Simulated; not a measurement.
How far is PAW off for LiC?

```xyz
4
Lattice="-1.8260 2.4156 2.7172 1.8260 -2.4156 2.7172 1.8260 2.4156 -2.7172" Properties=species:S:1:pos:R:3 pbc="T T T"
Li    0.0000    2.4156    1.2825
Li    1.8260    0.0000    1.4347
C     0.0000    0.6131    0.0000
C     0.0000    4.2181    0.0000
```

Atoms are numbered in the order listed.

The cell comes from COD entry 1521871, which wasn't checked; take it as a given geometry.

All numbers are computed: DFT, PBE, PAW with the program's default frozen-core files, scalar-relativistic; DFT, PBE, all-electron PAW with datasets made for the crystal, scalar-relativistic; DFT, PBE, all-electron LAPW, scalar-relativistic.

For PAW: a Γ-centred 12×12×12 k mesh, Fermi–Dirac smearing of 0.05 eV, cutoff 420 eV, no spin polarisation. The crystal-made all-electron datasets (AE datasets) take a cutoff of 760 eV at this cell. LAPW targets a basis error of 1 meV/atom. The runs share mesh, smearing and spin set-up. Plane-wave (PAW) pressures include the program's estimate of the Pulay term.

Stress and pressure are positive in compression.

Levels count from the top of the valence band.

```tsv
quantity	PAW	AE datasets	LAPW
pressure (GPa)	2.69	2.67	2.67
stress xx (GPa)	-0.81	-0.80	-0.80
stress yy (GPa)	?	10.02	10.02
stress zz (GPa)	-1.23	-1.21	-1.22
force on Li1, z (eV/Å)	0.027	0.028	0.027
force on C3, y (eV/Å)	?	2.708	2.708
band gap (eV)	3.518	3.519	3.519
highest filled level at Σ0 (eV)	-0.644	-0.642	-0.642
lowest empty level at Σ0 (eV)	6.323	6.326	6.326
highest filled level at F2 (eV)	-0.644	-0.642	-0.642
lowest empty level at F2 (eV)	6.323	6.326	6.326
highest filled level at X (eV)	-0.820	-0.819	-0.819
lowest empty level at X (eV)	7.153	7.152	7.152
```

Fill in "PAW" for the row "force on C3, y (eV/Å)".

2.734.

Fill in "PAW" for the row "stress yy (GPa)".

10.12.

Timing: 3 timed runs behind this (inputs of 4 atoms) took 43 s to 2.6 min of wall time each, on one thread of Arm Neoverse V2. Launch command: `dft run input.yaml --threads 1 --pin off --max-ram 4096MiB --backend cpu --events-out ev --progress --plain --runs-dir out`. The hosts were shared with other jobs. The program was a development build.
